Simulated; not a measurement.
# InTe under changes of volume

One of the cells (29.218 Å³/atom); the others are scaled copies at fixed shape and fractional positions:

```xyz
2
Lattice="0.0000 3.0800 3.0800 3.0800 0.0000 3.0800 3.0800 3.0800 0.0000" Properties=species:S:1:pos:R:3 pbc="T T T"
Te    3.0800    3.0800    3.0800
In    0.0000    0.0000    0.0000
```

* Program: an electronic-structure code
* Functional: LDA
* Potentials or basis: built-in PAW
* Cutoff: 420 eV (not typed: the program's choice for these potentials)
* k mesh: 8 × 8 × 8
* Occupations: fermi-dirac, width 0.05 eV
* Spin: no spin polarisation

```tsv
volume (Å³/atom)	energy over the lowest point (meV/atom)	pressure (GPa)
27.465	?	?
28.049	0.64	0.8
28.634	0.00	-0.3
29.218	3.09	-1.3
29.802	9.50	-2.2
30.387	18.85	-2.9
30.971	30.81	-3.6
```

What does the run at 27.465 Å³/atom give?

Energy over the lowest point 5.57 meV/atom; pressure 2.0 GPa.

Worked out: A Birch-Murnaghan fit of order 3 (a polynomial in V^(-2/3)) to the other rows has its minimum at 28.43 Å³/atom with B0 = V·E''(V) = 52 GPa and B' = 4.8. It gives 5.48 meV/atom at 27.465 Å³/atom, against the run's 5.57, and -dE/dV = 2.0 GPa, against 2.0.

Energies are extrapolated to zero smearing.

Caveats: the PAW data sets come from PBE, with cores solved anew for the run's functional, which leaves a small shift of forces and pressure.

Cost: 7 timed runs behind this (LDA single point; inputs of 2 atoms) took 1.2 to 2.1 s of wall time each (median 1.6 s), on one thread of Intel Xeon at 2.3 GHz. Launch command: `dft run input.yaml --threads 1 --pin off --max-ram 3584MiB --backend cpu --events-out ev --progress --plain --runs-dir out`. The hosts were shared with other jobs. The program was a development build.
